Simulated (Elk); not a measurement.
## Deep levels in ZrIr

```
Zr Ir
1.0
     3.31733    0.00000    0.00000
     0.00000    3.31733    0.00000
     0.00000    0.00000    3.31733
Zr Ir
1 1
Cartesian
  1.6587 1.6587 1.6587
  0.0000 0.0000 0.0000
```

Atoms are numbered in the order listed.

Structure from Materials Project entry mp-11484 (possibly hypothetical), not relaxed further.

Spin polarisation is left out, and whether a magnetic state lies lower isn't shown here.

Computed with DFT, PBE, all-electron APW+lo, Dirac cores, scalar-relativistic bands (Elk 11.2.3 with local patches).

Settings: a Γ-centred 10×10×10 k mesh, Fermi–Dirac smearing of 0.0272 eV, R·Kmax = 8 on the mean sphere radius, lmax = 10, no spin polarisation; no run of a second program bears this one out, and levels, gaps and moments can depend on Elk's basis and start.

Levels are Kohn–Sham eigenvalues in eV below the Fermi level. Cores are solved by the Dirac equation on point nuclei, without Breit or QED terms; the bands are scalar-relativistic. These are initial-state values: measured binding energies are usually larger (except deep s levels of the heaviest atoms), while splittings and shifts carry over better.

Zr1 (sphere radius 2.41 bohr, 37.47 e inside): 1s 17812.3, 2s 2463.3, 2p1/2 2254.4, 2p3/2 2168.5, 3s 399.44, 3p1/2 321.69, 3p3/2 308.02, 3d3/2 170.99, 3d5/2 168.49

**Question.** List the core levels of Ir2.

**Answer.** 1s 76017.1, 2s 13283.7, 2p1/2 12722.9, 2p3/2 11095.1, 3s 3102.8, 3p1/2 2851.9, 3p3/2 2495.4, 3d3/2 2077.4, 3d5/2 2000.3, 4s 657.70, 4p1/2 551.90, 4p3/2 467.59, 4d3/2 294.37, 4d5/2 278.72, 5s 92.26.

**Question.** What are the spin–orbit splittings of the core shells of Ir2?

**Answer.** 2p 1627.8 eV, 3p 356.5 eV, 3d 77.1 eV, 4p 84.3 eV, 4d 15.6 eV.

Shifts from these values (positive: deeper below the Fermi level) under changes of the run:

```tsv
change	Zr1 1s (eV)	Zr1 3d5/2 (eV)	Ir2 1s (eV)	Ir2 5s (eV)
volume scaled by 1.03	+0.11	+0.10	-0.05	-0.07
volume scaled by 1.06	+0.23	+0.21	-0.10	-0.14
volume scaled by 0.9405	-0.23	-0.21	?	?
```

**Question.** Give the missing entry: row "volume scaled by 0.9405", column "Ir2 5s (eV)".

**Answer.** +0.15.

**Question.** Fill in "Ir2 1s (eV)" for the row "volume scaled by 0.9405".

**Answer.** +0.11.

Timing: 4 timed runs behind this (inputs of 2 atoms) took 44 to 65 s of wall time each, on one thread of Arm Neoverse N1 (where recorded). Launch command of the longest: `OMP_NUM_THREADS=1 elk`. Some hosts were shared with other jobs, which can slow a run.
